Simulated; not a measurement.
## MoRh$_{3}$: computed properties

Computed with DFT PBE, scalar-relativistic, plane waves, PAW.

Cutoff 420 eV; k points 12×12×8 on the computed 8-atom cell (Γ-centred); Gaussian smearing, width 0.10 eV; no spin polarisation.

The structure is relaxed at this level of theory with its symmetry kept, and needn't be the ground state of this composition.

```xyz
8
Lattice="5.4981 0.0000 0.0000 -2.7491 4.7615 0.0000 0.0000 0.0000 4.3670" Properties=species:S:1:pos:R:3 pbc="T T T"
Mo    0.0000    3.1743    1.0917
Mo    2.7491    1.5872    3.2752
Rh    2.7491    3.1715    1.0917
Rh   -1.3720    3.9665    3.2752
Rh    1.3770    0.7950    1.0917
Rh    0.0000    1.5900    3.2752
Rh    4.1211    0.7950    1.0917
Rh    1.3720    3.9665    3.2752
```

| Item | Value |
| --- | --- |
| Space group | P6_3/mmc (No. 194) |
| Volume per atom | 14.29 Å³ |
| Formation energy from the elements' standard states (uncorrected) | -0.258 eV/atom |
| Kohn–Sham band gap | none (metal) |
| Density of states at the Fermi level | 7.4 states/eV per cell |
| Orbital (Löwdin) character within 0.5 eV of the Fermi level | Rh 4d 70 %, Mo 4d 24 % |
| Bader charge by site (e) | Mo (2 in the cell) 0.96, Rh (6 in the cell) -0.32 |

It was relaxed from a cell as deposited in COD. Löwdin shares on free-atom orbitals overweight diffuse shells.

Wall time of the runs with 8 atoms in the input, where recorded: PBE cell relaxation, 3.5 min; PBE single point, 4.1 min. They ran on one thread of Arm Neoverse V2. Launch command: `dft run input.yaml --threads 1 --pin off --max-ram 2560MiB --backend cpu --events-out ev --progress --plain --runs-dir out`. Each time covers all that its run computed. The hosts were shared, so the times are rough. The program was a development build.
